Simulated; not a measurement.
AgCl: stiffness from a series of strains

```yaml
crystal:
  lattice:
    - [0.00000, 2.77315, 2.77315]
    - [2.77315, 0.00000, 2.77315]
    - [2.77315, 2.77315, 0.00000]
  atoms:
    - { symbol: Ag, position: [0.50000, 0.50000, 0.50000] }
    - { symbol: Cl, position: [0.00000, 0.00000, 0.00000] }
```

Atoms are numbered in the order listed.

The conventional cell has a = 5.546 Å, b = 5.546 Å, c = 5.546 Å, α = 90.00°, β = 90.00°, γ = 90.00°. Around Ag (atom 1) lie 6 Cl at 2.77 Å. Cl (atom 2) is surrounded by 6 Ag at 2.77 Å.

The geometry is COD entry 9011666, unchecked; take it as a test cell.

These are results of DFT, PBEsol, all-electron LAPW, scalar-relativistic, not measurements.

Settings: a Γ-centred 9×9×9 k mesh, Fermi–Dirac smearing of 0.01 eV, basis error target 0.5 meV/atom, no spin polarisation.

The strain is applied along the Cartesian axes of the cell as listed (γ is the engineering shear, twice εxy = εyz = εzx). Fractional coordinates are held (clamped ions).

σ is the change of stress from the unstrained cell, whose pressure is -2.64 GPa (positive in compression); in σ tension is positive, so slopes are stress–strain coefficients at that pressure.

Only quantities that a quadratic follows smoothly over the whole series are listed; rougher ones are left out.

| γ | σxy (GPa) |
| --- | --- |
| -0.0200 | -0.13 |
| -0.0100 | -0.06 |
| 0.0000 | 0.00 |
| 0.0200 | 0.13 |

Task: Fit the series and read off the stiffness at zero strain.

Result: Least-squares fits y = p0 + p1 x + p2 x² to the rows give σxy (GPa): p1 = 6.46, p2 = -4.5. So C44 (clamped ions) = 6 GPa.

Task: One run, at γ = 0.0100, is withheld. Predict its row.

Result: The fits give 0.07; the run gave 0.07.

Cost: 5 timed runs behind this (inputs of 2 atoms) needed 9.4 to 17 s of wall time each (median 9.8 s), on one thread of Arm Neoverse V1 or Intel Xeon 6975P-C (Granite Rapids). Launch command: `dft run input.yaml --threads 1 --pin off --max-ram 3072MiB --backend cpu --events-out ev --progress --plain --runs-dir out`. The hosts were shared, so the times are rough. The program was a development build.
